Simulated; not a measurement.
# ZrSiO4 (Zircon) (I4_1/amd): reference runs

Aim: a first look at ZrSiO4 (Zircon) with PBE, on the cell as given and on a disturbed one, and energy against volume gives the equilibrium volume and stiffness.

All numbers are computed with an electronic-structure code; they aren't measurements. Logs are shortened: lines on timing, memory, paths and dates and some standing lists are left out, and cuts for length are marked.

## 1. The crystal as given

The structure is tetragonal, space group I4_1/amd (No. 141). The conventional cell has a = 6.607 Å, b = 6.607 Å, c = 5.982 Å, α = 90.00°, β = 90.00°, γ = 90.00°. Zr (site symmetry -4m2) has 8 O at 2.13 to 2.27 Å as nearest neighbours. Si (site symmetry -4m2) is surrounded by 4 O at 1.62 Å. Around O (site symmetry m) lie 1 Si at 1.62 Å.

## 2. Single point, PBE

input.yaml reads:

```yaml
crystal:
  lattice:
    - [-3.3035, 3.3035, 2.991]
    - [3.3035, -3.3035, 2.991]
    - [3.3035, 3.3035, -2.991]
  atoms:
    - { symbol: Zr, position: [0.0, 0.0, 0.0] }
    - { symbol: Zr, position: [0.75, 0.25, 0.5] }
    - { symbol: Si, position: [0.5, 0.5, 0.0] }
    - { symbol: Si, position: [0.25, 0.75, 0.5] }
    - { symbol: O, position: [0.6797, 0.4958, 0.8161] }
    - { symbol: O, position: [0.2458, 0.9297, 0.3161] }
    - { symbol: O, position: [0.6797, 0.8636, 0.1839] }
    - { symbol: O, position: [0.6136, 0.9297, 0.6839] }
    - { symbol: O, position: [0.0703, 0.3864, 0.3161] }
    - { symbol: O, position: [0.5042, 0.3203, 0.1839] }
    - { symbol: O, position: [0.0703, 0.7542, 0.6839] }
    - { symbol: O, position: [0.1364, 0.3203, 0.8161] }
hamiltonian:
  xc: pbe
  pseudopotentials: { kind: paw }
kpoints:
  mp_grid: { grid: [6, 6, 6] }
scf:
  occupations: { method: fermi_dirac, width: 0.05 }
output:
  forces: true
  stress: true
  eigenvalues: true
```

Potentials or basis: built-in PAW.

On the command line:

```bash
$ dft run input.yaml --threads 4 --pin off --max-ram 10240MiB --backend cpu --events-out ev --progress --plain --runs-dir out
```

The log of the run:

```text
Warning: RAYON_NUM_THREADS=4 ignored (pool sized by the plan → 4); use --threads N
Engine: dft, aarch64-unknown-linux-gnu
Pseudopotentials: kind: paw
Pseudopotential: Zr, paw, valence charge 12, recommended cutoff 420 eV (normal), Zr.paw
Pseudopotential: Si, paw, valence charge 4, recommended cutoff 420 eV (normal), Si.paw
Pseudopotential: O, paw, valence charge 6, recommended cutoff 420 eV (normal), O.paw
Functional definition: PBE
  parameter kappa = 0.804
  parameter beta = 0.06672455060314922
  exchange = pbe_x(kappa = kappa, mu = beta*pi^2/3)
  correlation = pbe_c(beta = beta)
Crystal: 12 atoms, lattice volume = 130.564 Å³
Basis set: ecut = 420 eV, 2529 PW (Γ), exchange–correlation on 80×80×80 points (8 copies of the dense FFT grid, shifted against one another)
Bands: 52, of which v1, the nominal top of the filled ones, is band 40 counted from 1 (39 counted from 0)
Symmetry: 16 space group operations
Space group: I41/amd (ITA 141), of the structure as read, at distance tolerance 5.1e-5 Å
k-points: 30 of 216
Non-local potential: Zr, projectors of the file, l = 0: 3, l = 1: 2, l = 2: 2, l = 3: 2
Non-local potential: Si, projectors of the file, l = 0: 2, l = 1: 2, l = 2: 2
Non-local potential: O, projectors of the file, l = 0: 2, l = 1: 2, l = 2: 1
PAW form: soft (Blöchl's): semilocal exchange-correlation on the pseudo side does not see the compensation charge
PAW one-centre angular grid: Zr, 590 points (default); XC on 64 Gauss nodes
PAW one-centre angular grid: Si, 110 points (default); XC on 64 Gauss nodes
PAW one-centre angular grid: O, 110 points (default); XC on 64 Gauss nodes
Initial density: superposition of atomic densities (neutral atoms: chi_scale 0, normalization atom), corrected by the library's trained network
Initial wavefunctions: pseudopotential atomic-orbital guess
Functional: x = pbe(κ = 0.804, μ = 0.2195149727645171), c = pbe(β = 0.06672455060314922)
SCF iter   1: F=—  HF=-14196.361143 eV  |F-HF|=—  |Δ(HF+E_count)|=         —  Δρ=2.52e-3  dr2=2.78e-3  ethr=1.77e-3  ⟨swp⟩=6.5  Hψ=6565  notcnv=0  defer=5
preconditioner: auto → Resta (q_TF=auto, 2.514 Å⁻¹)  ε∞=4.0  [insulator: Δε(μ)=4.721 eV  Ē_g=16.326 eV  σ=0.050 eV  W_gap=1.00  n_scr=42 (ndim 8)  ℏωp=28.3 eV  f_vac=0.006  D(μ)=0.00/eV (n_scr^D=0)  ε∞_Penn≈4.0]
SCF iter   2: F=—  HF=-14196.362219 eV  |F-HF|=—  |Δ(HF+E_count)|=   1.08e-3  Δρ=1.40e-3  dr2=6.28e-4  ethr=3.48e-6  ⟨swp⟩=2.0  Hψ=3025  notcnv=0  defer=29
SCF iter   3: F=—  HF=-14196.363116 eV  |F-HF|=—  |Δ(HF+E_count)|=   8.97e-4  Δρ=4.62e-4  dr2=6.73e-5  ethr=7.85e-7  ⟨swp⟩=2.1  Hψ=2408  notcnv=0
automatic band count: iteration 3 solves 49 bands in place of 52: the levels show a gap, and the empty bands left out lie too high to hold charge; the band table lists the bands solved (type scf.n_extra_bands for more)
SCF iter   4: F=—  HF=-14196.363298 eV  |F-HF|=—  |Δ(HF+E_count)|=   1.82e-4  Δρ=1.04e-4  dr2=1.42e-5  ethr=8.42e-8  ⟨swp⟩=2.0  Hψ=2598  notcnv=0
SCF iter   5: F=—  HF=-14196.363299 eV  |F-HF|=—  |Δ(HF+E_count)|=   1.43e-6  Δρ=4.50e-5  dr2=3.11e-6  ethr=1.77e-8  ⟨swp⟩=2.0  Hψ=2271  notcnv=0
SCF iter   6: F=-14196.363299 eV  HF=-14196.363299 eV  |F-HF|=4.14e-8  |Δ(HF+E_count)|=   3.33e-7  Δρ=6.59e-6  dr2=5.45e-8  ethr=1.25e-10  ⟨swp⟩=6.3  Hψ=6716  notcnv=0
SCF 1 converged in 6 iterations: F = -14196.363299 eV  dr2 = 5.45e-8
SCF converged after 6 iterations
Free energy (F): -14196.363299 eV
Harris-Foulkes:  -14196.363299 eV  (|F-HF|=4.14e-8)
Internal energy: -14196.363299 eV  (E = F + TS)
E sigma→0 (E₀):  -14196.363299 eV
Fermi energy:    10.427035 eV
--- Per-component energies (eV) ---
  E_band       = -264.009834
  E_kinetic    = 2182.319572
  E_local      = -4297.813087  (includes V_loc(G=0)·N_el)
  E_nonlocal   = 583.700862
  E_hartree    = 1481.202136
  E_xc         = -1033.982443
  E_vxc        = -1241.842770  (∫ρ·V_xc dr)
  E_paw        = -8199.968309  (= ΣΔE_a)
  E_vpaw       = -452.793140  (= ΣTr[D̂ρ^β])
  E_aug_tail   = 0.020062  (compensation charges beyond the density's cutoff)
  E_ewald      = -4911.842090
  E_smearing   = -0.000000  (= −TS)
  E_closure    = 0.000000  (closes the sum)
  Σ components = -14196.363299   (vs F -14196.363299, Δ=0.00e0)
--- Forces (eV/Å), atoms counted from 1 ---
  atom   1  Zr     0.00000000    -0.00000000     0.00000000
  atom   2  Zr     0.00000000    -0.00000000     0.00000000
  atom   3  Si     0.00000000    -0.00000000     0.00000000
  atom   4  Si     0.00000000     0.00000000     0.00000000
  atom   5  O     -0.27834089    -0.00000000     0.17145382
  atom   6  O      0.00000000    -0.27834089     0.17145382
  atom   7  O      0.27834089    -0.00000000     0.17145382
  atom   8  O      0.00000000     0.27834089     0.17145382
  atom   9  O     -0.27834089    -0.00000000    -0.17145382
  atom  10  O      0.00000000     0.27834089    -0.17145382
  atom  11  O      0.27834089    -0.00000000    -0.17145382
  atom  12  O      0.00000000    -0.27834089    -0.17145382
  max |Σ_I F_I| component: 5.55e-17 eV/Å
--- Stress (GPa, compression-positive) ---
        6.550570       0.000000      -0.000000
        0.000000       6.550570      -0.000000
        0.000000       0.000000       6.930264
  P = ⅓ Tr σ = 6.6771 GPa (66.771 kbar)
--- Band table (eV; the first three rows and the last of 30) ---
  k-point 0: bands = ["-39.4812", "-39.4525", "-17.7645", "-17.7645", "-17.6403", "-17.5931", "-17.4769", "-17.4769", "-10.9118", "-10.0335", "-9.1416", "-8.9448", "-8.5835", "-8.5835", "-8.3957", "-8.3957", "0.7146", "2.2893", "2.3635", "2.8653", "2.8653", "3.5278", "4.0277", "4.0617", "5.0029", "5.0373", "5.0373", "5.1523", "5.6879", "5.6879", "6.5237", "6.5237", "7.2606", "7.2606", "7.3060", "7.4398", "7.5432", "7.5567", "7.5567", "8.0996", "13.0699", "13.4390", "13.5264", "13.5264", "14.3667", "14.5562", "14.6432", "14.8177", "14.8177"]
  k-point 1: bands = ["-39.4793", "-39.4544", "-17.7747", "-17.7480", "-17.6295", "-17.6074", "-17.4996", "-17.4627", "-10.8113", "-10.0331", "-9.0934", "-8.9266", "-8.6404", "-8.6146", "-8.4970", "-8.4473", "0.9214", "2.4213", "2.5354", "2.8374", "2.8526", "3.7784", "4.1702", "4.2565", "4.4277", "4.6514", "5.1800", "5.4875", "5.5722", "5.5739", "6.4891", "6.6013", "7.1938", "7.2035", "7.2491", "7.2938", "7.3286", "7.4058", "7.5515", "7.9833", "13.0003", "13.2681", "13.5140", "13.5213", "14.4758", "14.5887", "14.6517", "14.9459", "14.9724"]
  k-point 2: bands = ["-39.4740", "-39.4597", "-17.7763", "-17.7014", "-17.6943", "-17.5586", "-17.5442", "-17.4587", "-10.5501", "-10.0726", "-8.9606", "-8.8733", "-8.7621", "-8.7091", "-8.6935", "-8.5868", "1.4648", "2.5347", "2.9457", "2.9744", "3.0000", "3.8647", "4.0301", "4.1140", "4.5128", "4.6252", "4.9669", "5.1934", "5.6058", "5.9283", "6.1132", "6.7061", "6.8197", "6.8333", "7.0264", "7.1831", "7.2141", "7.3022", "7.4797", "7.7102", "12.9099", "13.0010", "13.5912", "13.6154", "14.2291", "14.2599", "15.0203", "15.1987", "15.8774"]
  k-point 29: bands = ["-39.4668", "-39.4668", "-17.7862", "-17.7862", "-17.6197", "-17.6197", "-17.4595", "-17.4595", "-10.4392", "-10.4392", "-9.0949", "-9.0949", "-8.4987", "-8.4987", "-8.4908", "-8.4908", "1.2847", "1.2847", "3.1515", "3.1515", "3.3439", "3.3439", "4.4772", "4.4772", "5.0308", "5.0308", "5.2476", "5.2476", "6.2334", "6.2334", "6.3152", "6.3152", "6.5665", "6.5665", "6.7490", "6.7490", "6.9863", "6.9863", "7.3397", "7.3397", "13.5872", "13.5872", "13.9551", "13.9551", "14.0277", "14.0277", "14.7932", "14.7932", "15.6519"]
```

It took 3.2 s on 4 threads of Arm Neoverse V1, shared host; peak memory 0.57 GiB.

Results:

- Free energy: -14196.3633 eV
- Pressure: 6.7 GPa
- Largest force: 0.327 eV/Å
- Band gap on the k mesh: 4.74 eV, indirect (least direct gap 4.97 eV)

Forces on the atoms (eV/Å):
```
Zr   0.000  0.000  0.000
Zr   0.000  0.000  0.000
Si   0.000  0.000  0.000
Si   0.000  0.000  0.000
O   -0.278  0.000  0.171
O    0.000 -0.278  0.171
O    0.278  0.000  0.171
O    0.000  0.278  0.171
O   -0.278  0.000 -0.171
O    0.000  0.278 -0.171
O    0.278  0.000 -0.171
O    0.000 -0.278 -0.171
```

Levels at points of the mesh, in eV from the valence-band top:
| k point | band 37 | band 38 | band 39 | band 40 | band 41 | band 42 | band 43 | band 44 |
| --- | --- | --- | --- | --- | --- | --- | --- | --- |
| (0.00, 0.00, 0.00) | -0.56 | -0.54 | -0.54 | 0.00 | 4.97 | 5.34 | 5.43 | 5.43 |
| (0.00, 0.00, -0.50) | -0.93 | -0.93 | -0.61 | -0.61 | 4.78 | 4.78 | 5.77 | 5.77 |
| (0.00, -0.50, 0.00) | -0.96 | -0.83 | -0.26 | -0.17 | 4.92 | 5.15 | 5.83 | 5.91 |
| (-0.50, -0.50, -0.50) | -1.11 | -1.11 | -0.76 | -0.76 | 5.49 | 5.49 | 5.86 | 5.86 |

Caveat: the pressure holds a Pulay correction of +0.7 GPa for the finite cutoff.

## 3. Single point, PBE (atoms moved at random, drawn with an rms of 0.05 Å)

input.yaml reads:

```yaml
crystal:
  lattice:
    - [-3.3035, 3.3035, 2.991]
    - [3.3035, -3.3035, 2.991]
    - [3.3035, 3.3035, -2.991]
  atoms:
    - { symbol: Zr, position: [-0.004335, -0.005471, -0.005136] }
    - { symbol: Zr, position: [0.736534, 0.245794, 0.497903] }
    - { symbol: Si, position: [0.493943, 0.49507, 0.000852] }
    - { symbol: Si, position: [0.244825, 0.7485, 0.505702] }
    - { symbol: O, position: [0.684079, 0.495677, 0.817062] }
    - { symbol: O, position: [0.247065, 0.935488, 0.319399] }
    - { symbol: O, position: [0.679734, 0.864369, 0.184498] }
    - { symbol: O, position: [0.631668, 0.935684, 0.700057] }
    - { symbol: O, position: [0.075098, 0.389911, 0.324985] }
    - { symbol: O, position: [0.508506, 0.324249, 0.192132] }
    - { symbol: O, position: [0.06089, 0.751632, 0.693044] }
    - { symbol: O, position: [0.145292, 0.330062, 0.829892] }
hamiltonian:
  xc: pbe
  pseudopotentials: { kind: paw }
kpoints:
  mp_grid: { grid: [6, 6, 6] }
scf:
  occupations: { method: fermi_dirac, width: 0.05 }
output:
  forces: true
  stress: true
  eigenvalues: true
```

Potentials or basis: built-in PAW.

On the command line:

```bash
$ dft run input.yaml --threads 4 --pin off --max-ram 10240MiB --backend cpu --events-out ev --progress --plain --runs-dir out
```

The log of the run:

```text
Warning: RAYON_NUM_THREADS=4 ignored (pool sized by the plan → 4); use --threads N
Engine: dft, aarch64-unknown-linux-gnu
Pseudopotentials: kind: paw
Pseudopotential: Zr, paw, valence charge 12, recommended cutoff 420 eV (normal), Zr.paw
Pseudopotential: Si, paw, valence charge 4, recommended cutoff 420 eV (normal), Si.paw
Pseudopotential: O, paw, valence charge 6, recommended cutoff 420 eV (normal), O.paw
Functional definition: PBE
  parameter kappa = 0.804
  parameter beta = 0.06672455060314922
  exchange = pbe_x(kappa = kappa, mu = beta*pi^2/3)
  correlation = pbe_c(beta = beta)
Crystal: 12 atoms, lattice volume = 130.564 Å³
Basis set: ecut = 420 eV, 2529 PW (Γ), exchange–correlation on 80×80×80 points (8 copies of the dense FFT grid, shifted against one another)
Bands: 52, of which v1, the nominal top of the filled ones, is band 40 counted from 1 (39 counted from 0)
Symmetry: 1 space group operations
Space group: P1 (ITA 1), of the structure as read, at distance tolerance 5.1e-5 Å
k-points: 112 of 216 (time reversal used)
Non-local potential: Zr, projectors of the file, l = 0: 3, l = 1: 2, l = 2: 2, l = 3: 2
Non-local potential: Si, projectors of the file, l = 0: 2, l = 1: 2, l = 2: 2
Non-local potential: O, projectors of the file, l = 0: 2, l = 1: 2, l = 2: 1
PAW form: soft (Blöchl's): semilocal exchange-correlation on the pseudo side does not see the compensation charge
PAW one-centre angular grid: Zr, 590 points (default); XC on 64 Gauss nodes
PAW one-centre angular grid: Si, 110 points (default); XC on 64 Gauss nodes
[... 15 lines left out ...]
SCF converged after 7 iterations
Free energy (F): -14195.952740 eV
Harris-Foulkes:  -14195.952740 eV  (|F-HF|=4.78e-8)
Internal energy: -14195.952740 eV  (E = F + TS)
E sigma→0 (E₀):  -14195.952740 eV
Fermi energy:    10.483921 eV
--- Per-component energies (eV) ---
  E_band       = -260.867408
  E_kinetic    = 2182.067949
  E_local      = -4322.110018  (includes V_loc(G=0)·N_el)
  E_nonlocal   = 583.000156
  E_hartree    = 1495.174191
  E_xc         = -1033.901477
  E_vxc        = -1241.789860  (∫ρ·V_xc dr)
  E_paw        = -8199.604322  (= ΣΔE_a)
  E_vpaw       = -452.411178  (= ΣTr[D̂ρ^β])
  E_aug_tail   = 0.020025  (compensation charges beyond the density's cutoff)
  E_ewald      = -4900.599244
  E_smearing   = -0.000000  (= −TS)
  E_closure    = 0.000000  (closes the sum)
  Σ components = -14195.952740   (vs F -14195.952740, Δ=0.00e0)
--- Forces (eV/Å), atoms counted from 1 ---
  atom   1  Zr     1.15890495     0.66880292     0.00477367
  atom   2  Zr    -0.51247956     0.94654015     0.60477396
  atom   3  Si    -0.00529725     1.32483667     2.45361403
  atom   4  Si     0.33822601     0.75979554     1.28833053
  atom   5  O      0.77668718     0.04371680    -1.03037370
  atom   6  O      0.11031190     1.23918787    -0.94652373
  atom   7  O     -0.05322875     0.12945013    -0.23430952
  atom   8  O      0.17673611    -2.99071751    -1.55061651
  atom   9  O     -0.20530128    -0.05089469    -0.30045954
  atom  10  O     -0.21073412     0.06330917    -0.09023114
  atom  11  O     -1.32996409     0.02995569     1.31340050
  atom  12  O     -0.24385063    -2.16397897    -1.51240620
  max |Σ_I F_I| component: 2.76e-5 eV/Å
--- Stress (GPa, compression-positive) ---
        5.958141       0.011837       1.243595
        0.011838       7.431514       0.991935
        1.243595       0.991932       6.580918
  P = ⅓ Tr σ = 6.6569 GPa (66.569 kbar)
--- Band table (eV; the first three rows and the last of 112) ---
  k-point 0: bands = ["-39.4212", "-39.2597", "-17.7232", "-17.6929", "-17.5962", "-17.4326", "-17.4001", "-17.3709", "-10.8393", "-9.9424", "-9.1035", "-8.8710", "-8.6325", "-8.5295", "-8.3215", "-8.2443", "0.6799", "2.2661", "2.3546", "2.8595", "2.8971", "3.5144", "4.0102", "4.1060", "4.9432", "5.0583", "5.1578", "5.2737", "5.6503", "5.8025", "6.4951", "6.5555", "7.2075", "7.2229", "7.3410", "7.5008", "7.5334", "7.5682", "7.6207", "8.1097", "13.1907", "13.4847", "13.5891", "13.6756", "14.2240", "14.4268", "14.7470", "14.9513", "14.9780"]
  k-point 1: bands = ["-39.4209", "-39.2600", "-17.7223", "-17.6853", "-17.5926", "-17.4562", "-17.4087", "-17.3570", "-10.7357", "-9.9378", "-9.0590", "-8.8563", "-8.6720", "-8.5834", "-8.3990", "-8.3173", "0.8881", "2.3971", "2.5207", "2.8538", "2.8701", "3.7772", "4.1769", "4.2678", "4.4763", "4.7045", "5.2466", "5.4720", "5.5596", "5.6965", "6.4941", "6.5849", "7.1200", "7.2022", "7.2532", "7.3055", "7.3829", "7.4997", "7.5437", "7.9936", "13.1022", "13.4426", "13.5178", "13.6111", "14.4556", "14.5347", "14.8215", "14.8982", "15.0987"]
  k-point 2: bands = ["-39.4202", "-39.2607", "-17.7185", "-17.6522", "-17.6169", "-17.4742", "-17.4279", "-17.3446", "-10.4682", "-9.9634", "-8.9495", "-8.8252", "-8.7580", "-8.7185", "-8.5568", "-8.4704", "1.4334", "2.5077", "2.9077", "2.9627", "3.0814", "3.8861", "4.0266", "4.2197", "4.5677", "4.6408", "5.0268", "5.1838", "5.5612", "5.9394", "6.1337", "6.6623", "6.7756", "6.8986", "7.0821", "7.1393", "7.2452", "7.3557", "7.4705", "7.7311", "12.9979", "13.1859", "13.6119", "13.7005", "14.3226", "14.3640", "15.1272", "15.2935", "15.6820"]
  k-point 111: bands = ["-39.4198", "-39.2610", "-17.7445", "-17.7138", "-17.5962", "-17.4399", "-17.3826", "-17.3540", "-10.4061", "-10.3096", "-9.0753", "-9.0013", "-8.5878", "-8.5082", "-8.3735", "-8.2764", "1.1415", "1.3397", "3.1283", "3.1870", "3.3365", "3.3529", "4.4981", "4.5116", "5.0428", "5.1161", "5.3294", "5.3848", "6.0807", "6.2336", "6.3239", "6.3348", "6.4681", "6.5977", "6.7827", "6.8150", "7.0147", "7.0630", "7.3178", "7.3845", "13.6558", "13.8344", "13.8731", "13.9320", "14.0802", "14.1483", "14.8713", "14.9702", "15.5695"]
```

Wall time 18 s (4 threads of Arm Neoverse V1, shared host); peak memory 0.8 GiB.

Results:

```
Free energy            : -14195.9527 eV
Pressure               : 6.7 GPa
Largest force          : 3.373 eV/Å
Band gap on the k mesh : 4.80 eV, indirect (least direct gap 5.08 eV)
```

Forces in eV/Å, atoms in the order of the input:
```
Zr   1.159  0.669  0.005
Zr  -0.512  0.947  0.605
Si  -0.005  1.325  2.454
Si   0.338  0.760  1.288
O    0.777  0.044 -1.030
O    0.110  1.239 -0.947
O   -0.053  0.129 -0.234
O    0.177 -2.991 -1.551
O   -0.205 -0.051 -0.300
O   -0.211  0.063 -0.090
O   -1.330  0.030  1.313
O   -0.244 -2.164 -1.512
```

Stress tensor (GPa, compression positive):
```
5.96 0.01 1.24
0.01 7.43 0.99
1.24 0.99 6.58
```

Caveat: the pressure holds a Pulay correction of +0.7 GPa for the finite cutoff. A k mesh can miss the band edges.

## 4. Single point, PBE, 10.23 Å³/atom (volume scaled by 0.94)

input.yaml reads:

```yaml
crystal:
  lattice:
    - [-3.2360627101, 3.2360627101, 2.9299420512]
    - [3.2360627101, -3.2360627101, 2.9299420512]
    - [3.2360627101, 3.2360627101, -2.9299420512]
  atoms:
    - { symbol: Zr, position: [0.0, 0.0, 0.0] }
    - { symbol: Zr, position: [0.75, 0.25, 0.5] }
    - { symbol: Si, position: [0.5, 0.5, 0.0] }
    - { symbol: Si, position: [0.25, 0.75, 0.5] }
    - { symbol: O, position: [0.6797, 0.4958, 0.8161] }
    - { symbol: O, position: [0.2458, 0.9297, 0.3161] }
    - { symbol: O, position: [0.6797, 0.8636, 0.1839] }
    - { symbol: O, position: [0.6136, 0.9297, 0.6839] }
    - { symbol: O, position: [0.0703, 0.3864, 0.3161] }
    - { symbol: O, position: [0.5042, 0.3203, 0.1839] }
    - { symbol: O, position: [0.0703, 0.7542, 0.6839] }
    - { symbol: O, position: [0.1364, 0.3203, 0.8161] }
hamiltonian:
  xc: pbe
  pseudopotentials: { kind: paw }
kpoints:
  mp_grid: { grid: [6, 6, 6] }
scf:
  occupations: { method: fermi_dirac, width: 0.05 }
output:
  forces: true
  stress: true
  eigenvalues: true
```

On the command line:

```bash
$ dft run input.yaml --threads 4 --pin off --max-ram 10240MiB --backend cpu --events-out ev --progress --plain --runs-dir out
```

Run time: 3 s. Hardware: 4 threads of Arm Neoverse V1, shared host; peak memory 0.56 GiB.

It converged, with:

* Free energy: -14195.6249 eV
* Pressure: 24.4 GPa
* Largest force: 0.943 eV/Å
* Band gap on the k mesh: 5.06 eV, indirect (least direct gap 5.34 eV)

Caveat: the pressure holds a Pulay correction of +0.7 GPa for the finite cutoff.

## 5. Single point, PBE, 10.45 Å³/atom (volume scaled by 0.96)

input.yaml, as its differences from that of step 4:

```diff
@@ -2,5 +2,5 @@
   lattice:
-    - [-3.2360627101, 3.2360627101, 2.9299420512]
-    - [3.2360627101, -3.2360627101, 2.9299420512]
-    - [3.2360627101, 3.2360627101, -2.9299420512]
+    - [-3.258852635, 3.258852635, 2.9505761257]
+    - [3.258852635, -3.258852635, 2.9505761257]
+    - [3.258852635, 3.258852635, -2.9505761257]
   atoms:
```

On the command line:

```bash
$ dft run input.yaml --threads 4 --pin off --max-ram 10240MiB --backend cpu --events-out ev --progress --plain --runs-dir out
```

It took 3.1 s on 4 threads of Arm Neoverse V1, shared host; peak memory 0.56 GiB.

It converged, with:

```
Free energy            : -14195.9687 eV
Pressure               : 17.9 GPa
Largest force          : 0.723 eV/Å
Band gap on the k mesh : 4.95 eV, indirect (least direct gap 5.21 eV)
```

Caveat: the pressure holds a Pulay correction of +0.7 GPa for the finite cutoff.

[end of part 1 of 2]
